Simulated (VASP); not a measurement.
CdAu:

```
CELL_PARAMETERS angstrom
3.32000 0.00000 0.00000
0.00000 3.32000 0.00000
0.00000 0.00000 3.32000
ATOMIC_POSITIONS crystal
Au 0.00000 0.00000 0.00000
Cd 0.50000 0.50000 0.50000
```

```yaml
Program: VASP 6.6.1
Task: single point
Functional: PBE
Potentials_or_basis: VASP PAW PBE potentials, release 64 (Au, Cd)
Cutoff: 520 eV
k_mesh: 8 × 8 × 8
Occupations: fermi-dirac, width 0.05 eV
Spin: no spin polarisation
```

On this cell: pressure 7.2 GPa; largest force zero by symmetry; band gap on the k mesh none (metal or under the smearing width).

The same run follows on a disturbed copy (atoms moved at random, drawn with an rms of 0.05 Å):

```
CELL_PARAMETERS angstrom
3.32000 0.00000 0.00000
0.00000 3.32000 0.00000
0.00000 0.00000 3.32000
ATOMIC_POSITIONS crystal
Au 0.01540 0.99654 0.00079
Cd 0.51629 0.51501 0.49957
```

Question: What does the disturbed cell give?

Answer: The energy (extrapolated to zero smearing) moves by +4.3 meV/atom; pressure 7.4 GPa; largest force 0.282 eV/Å; band gap on the k mesh none (metal or under the smearing width).

Forces on the atoms (eV/Å):
```
Au   0.014  0.281 -0.019
Cd  -0.014 -0.281  0.019
```

Stress tensor (GPa, compression positive):
```
 7.44  0.02  0.00
 0.02  7.27 -0.02
 0.00 -0.02  7.44
```

Of two timed runs behind this (PBE single point; inputs of 2 atoms), the shorter needed 17 s of wall time and the longer 89 s, on one MPI rank of Intel Xeon 6975P-C (Granite Rapids). Launch command: `mpirun -np 1 vasp_std > vasp.out`. The hosts were shared, so the times are rough.
